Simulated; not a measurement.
## Two runs on LaHg$_{2}$

The cell is the one relaxed in the Materials Project (mp-1062935), not relaxed further here; entries there can be hypothetical.

First run: DFT, LDA, PAW with the program's default frozen-core files, scalar-relativistic.

Command: `dft run input.yaml --threads 1 --pin off --max-ram 4096MiB --backend cpu --events-out ev --progress --plain --runs-dir out` The run took about 23 s on 1 thread of a shared machine.

```yaml
crystal:
  lattice:
    - [5.1568499104, 0.0, 0.0]
    - [-2.5784249552, 4.4659630259, 0.0]
    - [0.0, 0.0, 3.510065]
  atoms:
    - { symbol: La, position: [0.0, 0.0, 0.0] }
    - { symbol: Hg, position: [0.6666666667, 0.3333333333, 0.520587] }
    - { symbol: Hg, position: [0.3333333333, 0.6666666667, 0.479413] }
kpoints:
  mp_grid: { grid: [8, 8, 9] }
  band_path:
    path:
      - [0.0, 0.0, 0.0]
      - [0.5, 0.0, 0.0]
      - [0.3333333333, 0.3333333333, 0.0]
      - [0.0, 0.0, 0.0]
      - [0.0, 0.0, 0.5]
      - [0.5, 0.0, 0.5]
      - [0.3333333333, 0.3333333333, 0.5]
      - [0.0, 0.0, 0.5]
      - [0.5, 0.0, 0.5]
    npoints: 8
scf:
  occupations: { method: fermi_dirac, width: 0.05 }
hamiltonian:
  xc: lda
  pseudopotentials: { kind: paw }
output:
  forces: true
  stress: true
  eigenvalues: true
  efg: { contact_densities: true }
  populations: true
  bader: true
  dos: { projected: true, de: 0.2, e_range: [-14, 8] }
  write_density: true
  write_potential: true
  elf: true
  volumetric_format: npy
```

Result: converged; pressure -6.27 GPa; largest force 0.106 eV/Å; 6 SCF iterations.

Spin–orbit coupling is left out, though it moves levels of the heavy atoms by tenths of an eV or more.

The input is then changed:

```diff
@@ -8,4 +8,5 @@
     - { symbol: Hg, position: [0.6666666667, 0.3333333333, 0.520587] }
     - { symbol: Hg, position: [0.3333333333, 0.6666666667, 0.479413] }
+  symmetry: { detect: false }
 kpoints:
   mp_grid: { grid: [8, 8, 9] }
@@ -23,5 +24,5 @@
     npoints: 8
 scf:
-  occupations: { method: fermi_dirac, width: 0.05 }
+  occupations: { method: tetrahedron_uncorrected }
 hamiltonian:
   xc: lda
@@ -33,9 +34,3 @@
   efg: { contact_densities: true }
   populations: true
-  bader: true
-  dos: { projected: true, de: 0.2, e_range: [-14, 8] }
-  write_density: true
-  write_potential: true
-  elf: true
-  volumetric_format: npy
```

(1) What does the second run give?

Results:

(1) It converged; pressure -6.17 GPa; largest force 0.108 eV/Å; 6 SCF iterations.
